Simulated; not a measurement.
## Calculated gradients around a point defect for GaN with phosphorus replacing N

Defect: phosphorus replacing N, neutral cell, 48 atoms; a supercell of GaN (wurtzite type, P6_3mc) built from a COD entry, with the ions relaxed around the defect (PBE).

```cif
data_structure
_symmetry_space_group_name_H-M 'P 1'
_symmetry_Int_Tables_number 1
_cell_length_a 6.3600
_cell_length_b 9.5400
_cell_length_c 10.3320
_cell_angle_alpha 90.000
_cell_angle_beta 90.000
_cell_angle_gamma 120.000
_cell_volume 542.90
loop_
_atom_site_label
_atom_site_type_symbol
_atom_site_fract_x
_atom_site_fract_y
_atom_site_fract_z
_atom_site_occupancy
Ga1 Ga 0.16685 0.22223 0.97411 1
Ga2 Ga 0.16673 0.22263 0.49881 1
Ga3 Ga 0.16724 0.55452 0.00215 1
Ga4 Ga 0.16331 0.55661 0.50459 1
Ga5 Ga 0.16835 0.89026 0.00146 1
Ga6 Ga 0.16532 0.88639 0.50495 1
Ga7 Ga 0.66496 0.21993 0.00136 1
Ga8 Ga 0.66899 0.22510 0.50517 1
Ga9 Ga 0.66555 0.55570 0.00286 1
Ga10 Ga 0.67276 0.55814 0.50397 1
Ga11 Ga 0.66645 0.88948 0.00205 1
Ga12 Ga 0.66287 0.88477 0.50439 1
Ga13 Ga 0.34691 0.09935 0.26129 1
Ga14 Ga 0.33509 0.10976 0.74617 1
Ga15 Ga 0.35590 0.47247 0.26158 1
Ga16 Ga 0.33616 0.44780 0.74580 1
Ga17 Ga 0.32606 0.77341 0.25251 1
Ga18 Ga 0.33235 0.77698 0.75449 1
Ga19 Ga 0.79992 0.09669 0.26103 1
Ga20 Ga 0.82898 0.10898 0.74624 1
Ga21 Ga 0.83080 0.44221 0.25130 1
Ga22 Ga 0.83332 0.44481 0.75528 1
Ga23 Ga 0.84107 0.78350 0.25201 1
Ga24 Ga 0.83373 0.77787 0.75455 1
P25 P 0.16852 0.22548 0.18679 1
N26 N 0.16657 0.22237 0.68871 1
N27 N 0.16285 0.55734 0.19020 1
N28 N 0.16362 0.55636 0.69133 1
N29 N 0.16988 0.88629 0.18979 1
N30 N 0.16500 0.88635 0.69143 1
N31 N 0.66575 0.22053 0.19006 1
N32 N 0.66924 0.22533 0.69067 1
N33 N 0.67841 0.56364 0.19120 1
N34 N 0.67163 0.55726 0.69104 1
N35 N 0.65572 0.88131 0.19091 1
N36 N 0.66362 0.88523 0.69111 1
N37 N 0.33600 0.10875 0.44756 1
N38 N 0.33698 0.10834 0.93239 1
N39 N 0.33797 0.45026 0.44788 1
N40 N 0.33832 0.45031 0.93251 1
N41 N 0.33165 0.77691 0.44081 1
N42 N 0.33246 0.77700 0.94170 1
N43 N 0.82624 0.10779 0.44743 1
N44 N 0.82530 0.10779 0.93270 1
N45 N 0.83294 0.44435 0.43970 1
N46 N 0.83225 0.44362 0.94327 1
N47 N 0.83521 0.77922 0.44042 1
N48 N 0.83422 0.77860 0.94229 1
```

Atoms are numbered from 1 in the order listed; like atoms form one site, named after its first atom.

The defect sits at fractional position (0.1685, 0.2255, 0.1868).

Level of theory: DFT, PBE, plane waves and PAW (field gradients read without the response of the frozen cores, which leaves them typically 4 to 6 % off), scalar-relativistic, 420 eV cutoff, Γ-centred 4×3×3 k-points, Fermi–Dirac smearing 0.01 eV.

V_zz is the principal component of the electric field gradient with the largest magnitude, η = (V_xx − V_yy)/V_zz and C_Q = eQV_zz/h.

Moments used: Q(69Ga) = 171.0 mb; Q(14N) = 20.44 mb. A dash for C_Q marks nuclei without such a moment.

Question: What gradients do the nuclei at and around the defect feel?

Answer: The run is not spin-polarised.

| site | atoms alike | distance (Å) | V_zz (10²¹ V/m²) | η | C_Q (MHz) |
| --- | --- | --- | --- | --- | --- |
| P | 1 | 0.00 | -1.09 | 0.66 | – |
| Ga13 | 1 | 2.17 | -1.20 | 0.72 | -4.96 |
| Ga19 | 1 | 2.17 | -1.22 | 0.61 | -5.03 |
| Ga15 | 1 | 2.18 | -0.57 | 0.94 | -2.37 |
| Ga1 | 1 | 2.20 | 1.09 | 0.14 | 4.50 |
| N31 | 1 | 3.17 | -2.74 | 0.50 | -1.35 |
| N27 | 1 | 3.18 | -1.58 | 0.57 | -0.780 |
| N40 | 1 | 3.22 | -1.35 | 0.77 | -0.666 |
| Ga2 | 1 | 3.22 | 1.49 | 0.02 | 6.17 |
| N33 | 1 | 3.23 | -1.22 | 0.67 | -0.605 |
| N44 | 1 | 3.24 | -1.31 | 0.92 | -0.646 |
| N29 | 1 | 3.24 | -1.22 | 0.60 | -0.604 |
| N36 | 1 | 6.05 | -0.25 | 0.33 | -0.126 |
| Ga18 | 1 | 6.58 | -0.49 | 0.44 | -2.03 |

The nearest sites are listed, then the nearest (where missing) and the farthest of each element: 14 of 48 sites, with |V_zz| up to 2.09 on the others.

In the pure host the sites of Ga and N aren't cubic and carry a gradient already, which isn't given here, so their values aren't the defect's effect alone.

The impurity has 4 Ga at 2.17–2.20 Å; also 1 Ga at 3.22 Å.

The defect repeats with the cell of 48 atoms, so it feels its images. N31, N36 and Ga18 lie about as near to a second image as to the first, so V_zz and η there (zeros too) aren't those beside a lone defect. The shape of the repeated cell lowers the symmetry of the defect's site from 3m to 1, so η and the spread among like neighbours partly reflect the cell. The cell keeps the host's lattice, and with the defect in it the PBE pressure is 12 GPa. Where η is near 1 the sign of V_zz means little.

The relaxation (5 steps) took 5.5 min of wall time (22 min of CPU time) and 4.8 GiB at its peak, on 4 threads of Intel Xeon Platinum 8259CL CPU @ 2.50GHz (Skylake/Cascade Lake) (x86_64; 8 cores open to the job, memory cap 8.0 GiB, no GPU), a shared host with a load of 0.4 a core.
